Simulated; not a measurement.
Theory: DFT PBEsol, scalar-relativistic, plane waves, PAW. Settings: cutoff 420 eV, Γ-centred meshes no coarser than 0.19 Å⁻¹ for metals and 0.3 Å⁻¹ for insulators (2π included), Gaussian smearing.

Temperature and zero-point effects are left out. Only the structures computed here compete, so a lower one can exist. The k mesh leaves about 4 meV/atom of noise in metals. No run with spin kept a moment.

13 distinct structures were compared, and only named types are asked about.

Question: Which is lower for Pd, the simple hexagonal or the fcc structure, and by how much?

Answer: The fcc structure, by 301 meV/atom. It takes 14.5 Å³/atom against 15.7.

Question: Which is lower for Pd, the simple hexagonal or the bcc structure, and by how much?

Answer: The bcc structure, by 246 meV/atom. It takes 14.7 Å³/atom against 15.7.

Question: Which is lower for Pd, the bcc or the simple cubic structure, and by how much?

Answer: The bcc structure, by 547 meV/atom. It takes 14.7 Å³/atom against 16.9.

Time and hardware: 28 of the runs behind this (PBEsol cell relaxation) took 2 s to 16 min of wall time each (median 13 s), on 1 to 8 threads of various Arm Neoverse and Intel Xeon processors (where recorded). Some hosts were shared, so the times are rough. The program was a development build.
